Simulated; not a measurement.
## CaCuGe: what symmetry allows forces and stress to be

```
CELL_PARAMETERS angstrom
3.97048 0.00000 0.00000
0.00000 2.02822 3.44899
0.00000 -2.02822 3.44899
ATOMIC_POSITIONS crystal
Ca 0.00000 0.99459 0.99459
Cu 0.50000 0.33845 0.33845
Ge 0.50000 0.66691 0.66691
```

These are results of DFT PBEsol, scalar-relativistic, plane waves, PAW, not measurements.

Settings: cutoff 420 eV, Γ-centred mesh 12×12×12 on the computed 3-atom cell, Gaussian smearing of 0.10 eV; no spin polarisation.

This distorted cell has space group Amm2, with 4 operations.

**Question.** Without a calculation: in which directions can each atom feel a force?

**Answer.** A force must be left unchanged by every operation that keeps its atom in place, so it lies in the space that those operations leave fixed. Atoms that the group maps onto each other feel forces of one size.
```tsv
atom	site symmetry	operations at the site	equivalent to atom	allowed force (Cartesian)
Ca1	mm2	4	1	along (0.00, 0.00, 1.00)
Cu2	mm2	4	2	along (0.00, 0.00, 1.00)
Ge3	mm2	4	3	along (0.00, 0.00, 1.00)
```

That leaves 3 independent force components of 9, tied by 1 condition that the forces sum to zero, so 2 remain. A relaxation in this cell that keeps the symmetry moves the atoms in these directions alone.

**Question.** And the stress tensor?

**Answer.** It must be invariant under the point group, which leaves 3 independent components: yz, xz, xy vanish.

**Question.** Do the computed values obey this?

**Answer.** Yes. Forces (eV/Å):
```
Ca1  0.000  0.000  0.221
Cu2  0.000  0.000 -0.561
Ge3  0.000  0.000  0.340
```

Stress (GPa, compression positive, xx yy zz yz xz xy): 3.54 6.07 10.50 0.00 0.00 0.00. The program imposes the same operations on density, forces and stress, so this confirms the analysis and is no independent test of the calculation.

Cost: the PBEsol single point behind this (3 atoms in its input) needed 95 s of wall time on one thread (processor not recorded). Command: `dft run input.yaml --threads 1 --pin off --max-ram 1331MiB --backend cpu --events-out ev --progress --plain --runs-dir out`. The program was a development build.
